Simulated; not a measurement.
NbInS₂, one cell by several methods

```
CELL_PARAMETERS angstrom
3.37706 0.00000 0.00000
-1.68853 2.92462 0.00000
0.00000 0.00000 8.20075
ATOMIC_POSITIONS crystal
Nb 0.00000 0.00000 0.50000
In 0.00000 0.00000 0.00000
S 0.33333 0.66667 0.69112
S 0.33333 0.66667 0.30888
```

Atoms are numbered in the order listed.

Conventional cell: a = 3.377 Å, b = 3.377 Å, c = 8.201 Å, α = 90.00°, β = 90.00°, γ = 120.00°. Nb (atom 1) has 6 S at 2.50 Å as nearest neighbours. Around In (atom 2) lie 6 S at 3.20 Å and 6 In at 3.38 Å. S (atom 3) is surrounded by 3 Nb at 2.50 Å.

The cell is the one relaxed in the Materials Project (mp-20621), not relaxed further here; entries there can be hypothetical.

No spin–orbit coupling, which matters for the heavy atoms here.

Methods: DFT, r2SCAN, PAW with the program's default frozen-core files, scalar-relativistic; DFT, r2SCAN, all-electron LAPW, scalar-relativistic.

For PAW: a Γ-centred 14×14×5 k mesh, Fermi–Dirac smearing of 0.05 eV, cutoff 500 eV, no spin polarisation; the PAW files were made with PBE, and the program remakes their frozen cores for this functional. LAPW targets a basis error of 1 meV/atom. The runs share mesh, smearing and spin set-up. Plane-wave (PAW) pressures include the program's estimate of the Pulay term.

Stress and pressure are positive in compression.

Levels count from the Fermi level.

PAW results:

| quantity | PAW |
| --- | --- |
| pressure (GPa) | -0.97 |
| stress xx (GPa) | -1.05 |
| stress zz (GPa) | -0.83 |
| force on S3, z (eV/Å) | -0.164 |
| highest filled level at Γ (eV) | -2.256 |
| lowest empty level at Γ (eV) | 0.742 |
| highest filled level at M (eV) | -1.579 |
| lowest empty level at M (eV) | 0.002 |
| highest filled level at A (eV) | -0.384 |
| lowest empty level at A (eV) | 2.308 |

(1) What does LAPW (all electrons) give for the same quantities?

Results:

(1) 
```csv
quantity,LAPW
pressure (GPa),-0.96
stress xx (GPa),-1.04
stress zz (GPa),-0.81
"force on S3, z (eV/Å)",-0.163
highest filled level at Γ (eV),-2.255
lowest empty level at Γ (eV),0.741
highest filled level at M (eV),-1.578
lowest empty level at M (eV),0.002
highest filled level at A (eV),-0.383
lowest empty level at A (eV),2.309
```

Run times: of two timed runs behind this (inputs of 4 atoms), the shorter took 77 s of wall time and the longer 2.6 min, on one thread (processor not recorded). Launch command: `dft run input.yaml --threads 1 --pin off --max-ram 4096MiB --backend cpu --events-out ev --progress --plain --runs-dir out`. The program was a development build.
